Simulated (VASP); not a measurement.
# HBr (Cmc2_1) in VASP: notebook

Runs on HBr. Level: PBE. Tasks: electric field gradients.

Everything below comes from runs of VASP 6.6.1. Logs are shortened: lines on timing, memory, paths and dates and some standing lists are left out, and cuts for length are marked.

## Step 1: The crystal as given

It takes space group Cmc2_1 (No. 36, orthorhombic). The conventional cell has a = 6.120 Å, b = 5.440 Å, c = 5.614 Å, α = 90.00°, β = 90.00°, γ = 90.00°. H (site symmetry m) has 1 Br at 1.38 Å as nearest neighbours. Br (site symmetry m) is surrounded by 1 H at 1.38 Å.

## Step 2: Electric field gradients, PBE

File INCAR:

```
ALGO     = Fast           # electronic algorithm
EDIFF    = 1E-8           # SCF threshold, eV
ENCUT    = 520            # plane-wave cutoff, eV
GGA      = PE             # functional
ISIF     = 2              # what is computed and relaxed
ISMEAR   = -1             # smearing method
LASPH    = T              # aspherical terms in the spheres
LCHARG   = F              # write CHGCAR
LEFG     = T            
LREAL    = F              # projectors in reciprocal space
LWAVE    = F              # write WAVECAR
NBANDS   = 16             # bands
NELM     = 100            # most SCF steps
PREC     = Accurate       # precision mode
SIGMA    = 0.01           # smearing width, eV
```

File KPOINTS:

```
k-points
0
Gamma
  8 8 6
```

File POSCAR:

```
HBr
1.0
    3.0600000000     -2.7200000000      0.0000000000
    3.0600000000      2.7200000000      0.0000000000
    0.0000000000      0.0000000000      5.6140000000
H Br
2 2
Direct
    0.9250000000      0.0750000000      0.8210000000
    0.0750000000      0.9250000000      0.3210000000
    0.7500000000      0.2500000000      0.0000000000
    0.2500000000      0.7500000000      0.5000000000
```

Potentials or basis: VASP PAW PBE potentials, release 64 (H, Br).

Launch:

```console
$ cat potpaw_PBE.64/H/POTCAR potpaw_PBE.64/Br/POTCAR > POTCAR
$ mpirun -np 1 vasp_std > vasp.out
```

OUTCAR:

```text
EDIFF = 1E-8
   ENCUT = 520
   GGA = PE
   ISIF = 2
   ISMEAR = -1
   LASPH = T
   LREAL = F
   NELM = 100
   PREC = Accurate

 ion  position               nearest neighbor table
   1  0.925  0.075  0.821-   3 1.38
   2  0.075  0.925  0.321-   4 1.38
   3  0.750  0.250  0.000-   1 1.38
   4  0.250  0.750  0.500-   2 1.38

  LATTYP: Found a base centered orthorhombic cell.
 ALAT       =     5.4400000000
 B/A-ratio  =     1.1250000000
 C/A-ratio  =     1.0319852941

  Lattice vectors:

 A1 = (  -3.0600000000,  -2.7200000000,   0.0000000000)
 A2 = (   3.0600000000,  -2.7200000000,   0.0000000000)
 A3 = (   0.0000000000,   0.0000000000,   5.6140000000)

Analysis of symmetry for initial positions (statically):
=====================================================================
 Subroutine PRICEL returns:
 Original cell was already a primitive cell.

 Routine SETGRP: Setting up the symmetry group for a
 base centered orthorhombic supercell.

 Subroutine GETGRP returns: Found  4 space group operations
 (whereof  2 operations were pure point group operations)
 out of a pool of  8 trial point group operations.

The static configuration has the point symmetry C_1h.
 The point group associated with its full space group is C_2v.

Analysis of symmetry for dynamics (positions and initial velocities):
=====================================================================
 Subroutine PRICEL returns:
 Original cell was already a primitive cell.

 Routine SETGRP: Setting up the symmetry group for a
 base centered orthorhombic supercell.

 Subroutine GETGRP returns: Found  4 space group operations
 (whereof  2 operations were pure point group operations)
 out of a pool of  8 trial point group operations.

The dynamic configuration has the point symmetry C_1h.
 The point group associated with its full space group is C_2v.

 Subroutine INISYM returns: Found  4 space group operations
 (whereof  2 operations are pure point group operations),
 and found     1 'primitive' translations

----------------------------------------------------------------------------------------

                                     Primitive cell

  volume of cell :      93.4529

  direct lattice vectors                    reciprocal lattice vectors
     3.060000000 -2.720000000  0.000000000     0.163398693 -0.183823529  0.000000000
     3.060000000  2.720000000  0.000000000     0.163398693  0.183823529  0.000000000
     0.000000000  0.000000000  5.614000000     0.000000000  0.000000000  0.178126113

  length of vectors
     4.094142157  4.094142157  5.614000000     0.245947602  0.245947602  0.178126113

  position of ions in fractional coordinates (direct lattice)
     0.925000000  0.075000000  0.821000000
     0.075000000  0.925000000  0.321000000
     0.750000000  0.250000000  0.000000000
     0.250000000  0.750000000  0.500000000

  ion indices of the primitive-cell ions
   primitive index   ion index
                 1           1
                 2           2
                 3           3
                 4           4

----------------------------------------------------------------------------------------

 KPOINTS: k-points

Automatic generation of k-mesh.
 Grid dimensions read from file:
 generate k-points for:    8    8    6

 Generating k-lattice:

  Cartesian coordinates                     Fractional coordinates (reciprocal lattice)
     0.020424837 -0.022977941  0.000000000     0.125000000 -0.000000000  0.000000000
     0.020424837  0.022977941  0.000000000    -0.000000000  0.125000000  0.000000000
     0.000000000  0.000000000  0.029687686     0.000000000  0.000000000  0.166666667

  Length of vectors
     0.030743450  0.030743450  0.029687686

  Shift w.r.t. Gamma in fractional coordinates (k-lattice)
     0.000000000  0.000000000  0.000000000

 Subroutine IBZKPT returns following result:
 ===========================================

 Found     84 irreducible k-points:

 Following reciprocal coordinates:
            Coordinates               Weight
  0.000000  0.000000  0.000000      1.000000
  0.125000 -0.000000  0.000000      4.000000
  0.250000 -0.000000  0.000000      4.000000
  0.375000 -0.000000  0.000000      4.000000
  0.500000 -0.000000  0.000000      2.000000
  0.125000  0.125000  0.000000      2.000000
[... 16 lines left out ...]
  0.125000 -0.000000  0.166667      8.000000
  0.250000 -0.000000  0.166667      8.000000
 [... further k-points ...]
   k-points           NKPTS =     84   k-points in BZ     NKDIM =     84   number of bands    NBANDS=     16
   number of dos      NEDOS =    301   number of ions     NIONS =      4
   total plane-waves  NPLWV =  37800
   dimension x,y,z NGX =    30 NGY =   30 NGZ =   42
   dimension x,y,z NGXF=    60 NGYF=   60 NGZF=   84
   ions per type =               2   2
   NGX,Y,Z   is equivalent  to a cutoff of  12.18, 12.18, 12.44 a.u.
   NGXF,Y,Z  is equivalent  to a cutoff of  24.36, 24.36, 24.87 a.u.
 SYSTEM =  unknown system
   PREC   = accura    normal or accurate (medium, high low for compatibility)
   ISTART =      0    job   : 0-new  1-cont  2-samecut
   ICHARG =      2    charge: 1-file 2-atom 10-const
   ISPIN  =      1    spin polarized calculation?
   LNONCOLLINEAR =      F non collinear calculations
   LSORBIT =      F    spin-orbit coupling
   LASPH  =      T    aspherical Exc in radial PAW
   ENCUT  =  520.0 eV  38.22 Ry    6.18 a.u.   7.61  7.61 10.44*2*pi/ulx,y,z
   NELM   =    100;   NELMIN=  2; NELMDL= -5     # of ELM steps
   EDIFF  = 0.1E-07   stopping-criterion for ELM
   LREAL  =      F    real-space projection
   EDIFFG = 0.1E-06   stopping-criterion for IOM
   NSW    =      0    number of steps for IOM
   IBRION =     -1    ionic relax: 0-MD 1-quasi-New 2-CG
   NFREE  =      0    steps in history (QN), initial steepest desc. (CG)
   ISIF   =      2    stress and relaxation
   ISYM   =      2    0-nonsym 1-usesym 2-fastsym
   POTIM  = 0.5000    time-step for ionic-motion
   TEBEG  =    0.0;   TEEND  =   0.0 temperature during run
   PSTRESS=    0.0 pullay stress
   NELECT =      16.0000    total number of electrons
   NUPDOWN=      -1.0000    fix difference up-down
   EMIN   =  10.00;   EMAX   =-10.00  energy-range for DOS
   EFERMI =   0.00;   METHOD = LEGACY
   ISMEAR =    -1;   SIGMA  =   0.01  broadening in eV -4-tet -1-fermi 0-gaus
   EFERMI_NEDOS =   21; number of points for ismear=-14 and -15
   IALGO  =     68    algorithm
   IMIX   =      4    mixing-type and parameters
     AMIX     =   0.40;   BMIX     =  1.00
     AMIX_MAG =   1.60;   BMIX_MAG =  1.00
  volume/ion in A,a.u.               =      23.36       157.66
  Fermi-wavevector in a.u.,A,eV,Ry     =   0.909042  1.717840 11.243273  0.826357
  Thomas-Fermi vector in A             =   2.033040
   LORBIT       =      0    0 simple, 1 ext, 2 COOP (PROOUT), +10 PAW based schemes
   GGA     = PE    functional components
   LHFCALC =     F    Hartree Fock is set to
   AEXX    =    0.0000 exact exchange contribution
   IVDW    =     0    specifies the selected vdW correction
   LEPSILON=     F    determine dielectric tensor
   LRPA    =     F    only Hartree local field effects (RPA)
 non-spin polarized calculation
 RMM-DIIS sequential band-by-band and
  energy-cutoff  :      520.00
  volume of cell :       93.45
 maximum number of plane-waves:      2534
   NGX = 15   NGY = 15   NGZ = 21

 number of electron      15.9999996 magnetization

 Free energy of the ion-electron system (eV)
  ---------------------------------------------------
  ext. energy  EPLUGINS =         0.00000000
  ---------------------------------------------------
  free energy    TOTEN  =       -10.89214683 eV

  energy without entropy =      -10.89214683  energy(sigma->0) =      -10.89214683

 E-fermi :  -1.8131     XC(G=0):  -7.0955

 val. band max:       -1.9944264259   @ k =   0.0000   0.0000   0.0000
 cond. band min:       2.7757072994   @ k =   0.0000   0.0000   0.0000
 fundamental gap:      4.7701337252
 Fermi energy:        -1.8131227489

 k-point     1 :       0.0000    0.0000    0.0000
  band No.  band energies     occupation
      1     -16.3078      2.00000
      2     -15.7620      2.00000
      3      -6.8956      2.00000
      4      -6.1198      2.00000
      5      -2.6449      2.00000
      6      -2.5069      2.00000
[... 8 lines left out ...]
     15       9.7867      0.00000
     16      10.3537      0.00000

 k-point     2 :       0.1250   -0.0000    0.0000
  band No.  band energies     occupation
      1     -16.2806      2.00000
      2     -15.7674      2.00000
      3      -6.8724      2.00000
      4      -6.1424      2.00000
      5      -2.7572      2.00000
      6      -2.6151      2.00000
[... 8 lines left out ...]
     15       9.7076      0.00000
     16       9.9925      0.00000

 k-point     3 :       0.2500   -0.0000    0.0000
  band No.  band energies     occupation
      1     -16.2082      2.00000
      2     -15.7868      2.00000
      3      -6.8193      2.00000
      4      -6.1963      2.00000
      5      -3.0592      2.00000
      6      -2.8988      2.00000
[... 8 lines left out ...]
     15       9.3315      0.00000
     16       9.7379      0.00000
[... 362 lines left out ...]
 k-point    23 :       0.1250   -0.0000    0.1667
  band No.  band energies     occupation
      1     -16.2485      2.00000
      2     -15.8044      2.00000
      3      -6.8156      2.00000
      4      -6.1739      2.00000
      5      -2.8430      2.00000
      6      -2.6245      2.00000
[... 8 lines left out ...]
     15       9.5604      0.00000
     16       9.9246      0.00000

 k-point    24 :       0.2500   -0.0000    0.1667
  band No.  band energies     occupation
      1     -16.1812      2.00000
      2     -15.8162      2.00000
      3      -6.7915      2.00000
      4      -6.2414      2.00000
      5      -3.1071      2.00000
      6      -2.8670      2.00000
[... 8 lines left out ...]
     15       9.3462      0.00000
     16       9.8870      0.00000

 [... further k-points ...]

------------------------ aborting loop because EDIFF is reached ----------------------------------------

  FORCE on cell =-STRESS in cart. coord.  units (eV):
  Direction    XX          YY          ZZ          XY          YZ          ZX
  --------------------------------------------------------------------------------------
  -------------------------------------------------------------------------------------
  Total        0.5876138      2.6526621      2.8560284      0.0000000      0.0000000      0.0000000
  in kB       10.0741837     45.4778348     48.9643932      0.0000000      0.0000000      0.0000000
  external PRESSURE =      34.8388039 kB  Pullay stress =       0.0000000 kB

 VOLUME and BASIS-vectors are now :
 -----------------------------------------------------------------------------
  energy-cutoff  :      520.00
  volume of cell :       93.45
      direct lattice vectors                 reciprocal lattice vectors
     3.060000000 -2.720000000  0.000000000     0.163398693 -0.183823529  0.000000000
     3.060000000  2.720000000  0.000000000     0.163398693  0.183823529  0.000000000
     0.000000000  0.000000000  5.614000000     0.000000000  0.000000000  0.178126113

 POSITION                                       TOTAL-FORCE (eV/Angst)
 -----------------------------------------------------------------------------------
      3.06000     -2.31200      4.60909         0.000000     -1.183573     -1.234769
      3.06000      2.31200      1.80209         0.000000      1.183573     -1.234769
      3.06000     -1.36000      0.00000         0.000000      1.180272      1.234769
      3.06000      1.36000      2.80700         0.000000     -1.180272      1.234769
 -----------------------------------------------------------------------------------
    total drift:                               -0.000000      0.000000      0.000005

  FREE ENERGIE OF THE ION-ELECTRON SYSTEM (eV)
  ---------------------------------------------------
  free  energy   TOTEN  =       -10.8921468323 eV

  energy  without entropy=      -10.8921468323  energy(sigma->0) =      -10.89214683

 Electric field gradients (V/A^2)
---------------------------------------------------------------------
 ion       V_xx      V_yy      V_zz      V_xy      V_xz      V_yz
---------------------------------------------------------------------
   1     -12.322     5.130     7.192     0.000     0.000    18.076
   2     -12.322     5.130     7.192     0.000    -0.000   -18.076
   3    -326.171   131.556   194.616    -0.000     0.000   402.920
   4    -326.171   131.556   194.616     0.000    -0.000  -402.920
---------------------------------------------------------------------

 Electric field gradients after diagonalization (V/A^2)
 (convention: |V_zz| > |V_xx| > |V_yy|)
----------------------------------------------------------------------
 ion       V_xx      V_yy      V_zz     asymmetry (V_yy - V_xx)/ V_zz
----------------------------------------------------------------------
   1     -12.322   -11.945    24.266       0.016
   2     -12.322   -11.945    24.266       0.016
   3    -326.171  -241.066   567.237       0.150
   4    -326.171  -241.066   567.237       0.150
----------------------------------------------------------------------

           NMR quadrupolar parameters

 Cq : quadrupolar parameter    Cq=e*Q*V_zz/h
 eta: asymmetry parameters     (V_yy - V_xx)/ V_zz
 Q  : nuclear electric quadrupole moment in mb (millibarn)
----------------------------------------------------------------------
 ion       Cq(MHz)       eta       Q (mb)
----------------------------------------------------------------------
   1       0.059       0.016       1.000
   2       0.059       0.016       1.000
   3       1.372       0.150       1.000
   4       1.372       0.150       1.000
----------------------------------------------------------------------
```

Wall time 64 s (1 thread of Intel Xeon Platinum 8488C (Sapphire Rapids), shared host); peak memory 0.26 GiB.

Results:

* Free energy: -10.8921 eV
* Pressure: 3.5 GPa
* Largest force: 1.710 eV/Å
* Band gap on the k mesh: 4.77 eV, direct

Forces on the atoms (eV/Å):
```
H    0.000 -1.184 -1.235
H    0.000  1.184 -1.235
Br   0.000  1.180  1.235
Br   0.000 -1.180  1.235
```

Stress tensor (GPa, compression positive):
```
1.01 0.00 0.00
0.00 4.55 0.00
0.00 0.00 4.90
```

Electric field gradients, principal values (V/Å²):
| atom | Vxx | Vyy | Vzz |
| --- | --- | --- | --- |
| 1 H | -11.945 | -12.322 | 24.266 |
| 2 H | -11.945 | -12.322 | 24.266 |
| 3 Br | -241.066 | -326.171 | 567.237 |
| 4 Br | -241.066 | -326.171 | 567.237 |

Caveat: forces of over 1 eV/Å show positions far from the minimum, so gaps and moduli don't describe the material at rest. A k mesh can miss the band edges.

(Continued in part 2 of 2.)
